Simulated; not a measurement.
## SiO₂: levels and charges under dearer methods

A database entry relaxed whole under r2SCAN at zero pressure (P3_121, No. 152):

```yaml
crystal:
  lattice:
    - [4.92029, 0.00000, 0.00000]
    - [-2.46014, 4.26109, 0.00000]
    - [0.00000, 0.00000, 5.41743]
  atoms:
    - { symbol: Si, position: [0.53106, 0.00000, 0.33333] }
    - { symbol: Si, position: [0.00000, 0.53106, 0.66667] }
    - { symbol: Si, position: [0.46894, 0.46894, 0.00000] }
    - { symbol: O, position: [0.14407, 0.41316, 0.88212] }
    - { symbol: O, position: [0.58684, 0.73091, 0.21545] }
    - { symbol: O, position: [0.26909, 0.85593, 0.54879] }
    - { symbol: O, position: [0.41316, 0.14407, 0.11788] }
    - { symbol: O, position: [0.73091, 0.58684, 0.78455] }
    - { symbol: O, position: [0.85593, 0.26909, 0.45121] }
```

Its volume is 12.62 Å³ an atom, +0.3 % against the entry's 12.58, a cell as deposited in COD (2000).

Single points on this cell with plane-wave PAW DFT (r2SCAN 500 eV, hybrids 420 eV; fermi-dirac occupations of width 0.020 eV; no moments): r2SCAN on a 6×6×6 Γ-centred mesh; HSE06 on a 6×6×2 Γ-centred mesh; PBE0 on a 6×6×2 Γ-centred mesh.

Q: How do gap, pressure and charges move from level to level?

A: The runs give:

```json
{"level": "r2SCAN", "gap (eV), or kind": "6.60", "pressure (GPa)": "0.0", "Bader charge of Si (e)": "+3.37", "Bader charge of O (e)": "-1.68"}
{"level": "HSE06", "gap (eV), or kind": "7.78", "pressure (GPa)": "0.2", "Bader charge of Si (e)": "+3.35", "Bader charge of O (e)": "-1.68"}
{"level": "PBE0", "gap (eV), or kind": "8.55", "pressure (GPa)": "0.0", "Bader charge of Si (e)": "+3.35", "Bader charge of O (e)": "-1.68"}
```

Under r2SCAN the gap is 6.60 eV, over mesh and band path. HSE06 moves it by +1.18 eV and PBE0 by +1.95 eV; PBE0 keeps its exact exchange at long range, which widens the gap over HSE06's by 0.77 eV on their common mesh.

Caveats: the relaxation kept the start's symmetry; HSE06 is read on its mesh and at the zone's corners, PBE0 on its mesh alone; hybrid pressures are good to a few tenths of a GPa; pressure is positive in compression.

Timing: 4 timed runs behind this (inputs of 9 atoms) took 14 to 63 s of wall time each, on 4 threads of AMD EPYC 9R45 (Zen 5). Launch command: `dft run input.yaml --threads 4 --pin off --max-ram 10240MiB --backend cpu --events-out ev --progress --plain --runs-dir out`. The hosts were shared, so the times are rough. The program was a development build.
